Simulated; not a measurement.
How LiPb stores the work of compression

Computed with DFT PBE, scalar-relativistic, plane waves, PAW. (420 eV cutoff, 12×12×12 k-mesh, Gaussian smearing of 0.10 eV, no spin polarisation)

Starting point, cell and atoms relaxed:

```
Li Pb
1.0
     2.52766    1.45934    2.06454
    -2.52766    1.45934    2.06454
     0.00000   -2.91869    2.06454
Li Pb
1 1
Direct
  0.50000 0.50000 0.50000
  0.00000 0.00000 0.00000
```

Cell and atoms were relaxed at each target pressure within the start's symmetry (Pm-3m), at zero temperature; other phases can be more stable under pressure. H = E + PV with P the target; E is the free energy at the smearing used, whose derivative the pressure is, per atom and counted from zero pressure. The mesh named is that at zero pressure; some other pressures ran on another.

Spin–orbit coupling is left out, which can shift energies with elements as heavy as these.

```csv
P (GPa),V (Å³/atom),E − E0 (meV),H − H0 (meV)
0,22.847,0.0,0.0
1,22.194,2.0,140.5
4,20.679,24.7,541.0
12,18.194,142.7,1505.4
25,15.990,377.3,2872.3
50,13.757,880.8,5173.9
90,11.848,1690.3,8345.7
```

**Question.** Thermodynamics gives dH/dP = V along a relaxed path. Integrate V over P by the trapezoid rule and compare with the computed enthalpies.

**Answer.** With 1 eV/Å³ = 160.22 GPa, each step adds the mean volume times ΔP / 160.22:
```
P (GPa)  ∫V dP (meV) H − H0 (meV) difference (meV)
      1        140.6         140.5               0.1
      4        542.0         541.0               1.0
     12       1512.5        1505.4               7.0
     25       2899.3        2872.3              27.0
     50       5220.1        5173.9              46.2
     90       8416.3        8345.7              70.6
```

V(P) curves upward, so the trapezoid rule runs high; integrating a smooth curve through the same points puts that excess at about 59.0 meV at 90 GPa, against the 70.6 meV found. What is left comes from the shape of V(P) between points this far apart, and from the mesh, the smearing and the stress tolerance.

**Question.** At 90 GPa, how much of the enthalpy change is stored energy and how much is the PV term?

**Answer.** E rises by 1690 meV/atom and PV is 90 × 11.848 / 160.22 = 6655 meV/atom, so PV makes 80 % of ΔH. So between rival structures at high pressure a small difference in volume can outweigh the difference in energy: 1 % of this volume is worth 66.6 meV/atom at this pressure.

**Question.** What bulk modulus do the lowest pressures give?

**Answer.** From the pressures that the runs reached, -1.04 GPa (23.656 Å³) and 0.99 GPa (22.194 Å³), B = −ΔP/Δln V = 2.03 / 0.0638 = 32 GPa, a mean over that range.

Run times: 8 of the runs behind this (inputs of 2 atoms) took 8.7 to 32 s of wall time each (median 22 s), on one thread of AMD EPYC 9R45 (Zen 5), where recorded. For example: PBE cell relaxation, 8.7 s. Launch command of the longest: `dft run input.yaml --threads 1 --pin off --max-ram 1331MiB --backend cpu --events-out ev --progress --plain --runs-dir out`. Some hosts were shared with other jobs. The program was a development build.
